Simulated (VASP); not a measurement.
The system is LuNiC2.

```xyz
4
Lattice="3.4477 0.0000 0.0000 0.0000 2.2284 2.9570 0.0000 -2.2284 2.9570" Properties=species:S:1:pos:R:3 pbc="T T T"
Lu    0.0000    0.0000    5.9035
Ni    1.7239    0.0000    2.3000
C     1.7239   -0.6870    4.1335
C     1.7239    0.6870    4.1335
```

The cell is a database's computed one.

Base run:

- Program: VASP 6.6.1
- Functional: RPBE
- Potentials or basis: VASP PAW PBE potentials, release 64 (Lu, Ni, C)
- Cutoff: 520 eV
- k mesh: 8 × 8 × 8
- Occupations: fermi-dirac, width 0.05 eV
- Spin: collinear spin, ferromagnetic start
- Starting moments: [0.0, 1.0, 0.0, 0.0] μB

Its results: pressure 9.4 GPa; net moment 0.00 μB per cell; largest force 0.194 eV/Å.

Question: The run is repeated on the same cell with these changes: functional from RPBE to PBE; occupations from fermi-dirac, width 0.05 eV to gaussian, width 0.011 eV. What comes out?

Answer: Pressure 5.0 GPa; net moment 0.00 μB per cell; largest force 0.114 eV/Å.

Caveats: the PAW data sets were made with another functional, which shifts forces and pressure a little (some runs).

Wall times with 4 atoms in the input: PBE single point, 3 min; RPBE band structure, 6.5 min. They ran on one MPI rank of Intel Xeon Platinum 8488C (Sapphire Rapids). Launch command: `mpirun -np 1 vasp_std > vasp.out`. The times give a sense of scale, and aren't a controlled comparison. The hosts were shared with other jobs, which can slow a run.
